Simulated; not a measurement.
**MgSe: the effect of functional**

The system is MgSe.

```
Se Mg
1.0
     0.00000    3.02716    3.02716
     3.02716    0.00000    3.02716
     3.02716    3.02716    0.00000
Se Mg
1 1
Direct
  0.75000 0.75000 0.75000
  0.00000 0.00000 0.00000
```

The cell comes from a database or a generator and needn't be the stable form of this composition.

The cell isn't the ideal one: volume scaled by 1.06.

Alike in all runs:

```yaml
Program: an electronic-structure code
Task: single point
Potentials_or_basis: built-in PAW
k_mesh: 8 × 8 × 8
Occupations: fermi-dirac, width 0.05 eV
Spin: no spin polarisation
```

Q: One run gave: gap on the mesh 2.28 eV; pressure -2.5 GPa. Which functional did it use?
A. PBEsol
B. r2SCAN
C. LDA

A: A.

```tsv
functional	cutoff	gap on the mesh (eV)	pressure (GPa)
LDA	420 eV (not typed: the program's choice for these potentials)	2.16	-3.9
PBEsol	420 eV (not typed: the program's choice for these potentials)	2.28	-2.5
r2SCAN	500 eV (not typed: the program's choice for these potentials)	3.09	-2.4
```

Caveats: the PAW data sets come from PBE, with cores solved anew for the run's functional, which leaves a small shift of forces and pressure.

Wall time of the runs with 2 atoms in the input: PBEsol single point, 1.3 s; LDA single point, 1.7 s; r2SCAN single point, 5.2 s. They ran on 2 threads of Intel Xeon at 2.7 GHz. The times give a sense of scale, and aren't a controlled comparison. The hosts were shared, so the times are rough. The program was a development build.
